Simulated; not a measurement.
The system is SiO2.

```xyz
9
Lattice="5.0605 0.0000 0.0000 -2.5303 4.3825 0.0000 0.0000 0.0000 5.5414" Properties=species:S:1:pos:R:3 pbc="T T T"
Si    2.5303    0.0000    0.0000
Si    1.2651    2.1913    3.6942
Si   -1.2651    2.1913    1.8471
O    -0.9468    3.4683    0.9236
O     0.0000    1.8284    2.7707
O     1.5835    0.9142    4.6178
O     3.4770    0.9142    0.9236
O     2.5303    2.5541    2.7707
O     0.9468    3.4683    4.6178
```

The cell comes from a database or a generator and needn't be the stable form of this composition.

| Quantity | Value |
| --- | --- |
| Program | unnamed code |
| Task | relaxation of cell and atoms |
| Functional | PBE |
| Potentials or basis | built-in PAW |
| Cutoff | 420 eV (not typed: the program's choice for these potentials) |
| k mesh | 6 × 6 × 5 |
| Occupations | fermi-dirac, width 0.05 eV |
| Spin | no spin polarisation |

At the start: volume 13.66 Å³/atom.

Where does the relaxation end?

It ends after 7 steps and the volume is 14.01 Å³/atom (+2.6 %); space group P6_422 (No. 181, to 0.05 Å).

The path:
```
step  energy change (eV)  largest force (eV/Å)  volume (Å³)
   1              0.0000                0.2477       122.90
   2             -0.0307                0.1517       124.45
   3             -0.0386                0.0478       126.06
   4             -0.0399                0.0006       125.92
   5             -0.0522                0.0006       125.92
   6             -0.0518                0.0001       126.07
   7             -0.0523                0.0001       126.07
```

Final structure:
```yaml
crystal:
  lattice:
    - [5.10537, 0.00000, 0.00000]
    - [-2.55269, 4.42138, 0.00000]
    - [0.00000, 0.00000, 5.58506]
  atoms:
    - { symbol: Si, position: [0.50000, 0.00000, 0.00000] }
    - { symbol: Si, position: [0.50000, 0.50000, 0.66667] }
    - { symbol: Si, position: [0.00000, 0.50000, 0.33333] }
    - { symbol: O, position: [0.20802, 0.79198, 0.16667] }
    - { symbol: O, position: [0.20802, 0.41604, 0.50000] }
    - { symbol: O, position: [0.41604, 0.20802, 0.83333] }
    - { symbol: O, position: [0.79198, 0.20802, 0.16667] }
    - { symbol: O, position: [0.79198, 0.58396, 0.50000] }
    - { symbol: O, position: [0.58396, 0.79198, 0.83333] }
```

Caveat: the plane-wave basis is chosen anew once the cell has moved, so the energies of steps on either side of that aren't comparable; the pressure holds a Pulay correction of +0.6 GPa for the finite cutoff.

Time and hardware: the PBE cell relaxation behind this (9 atoms in its input) took 16 s of wall time on 4 threads of Arm Neoverse V1, with a peak memory of 0.44 GiB. The command was `dft run input.yaml --threads 4 --pin off --max-ram 11264MiB --backend cpu --events-out ev --progress --plain --runs-dir out`. The host was shared with other jobs. The program was a development build.
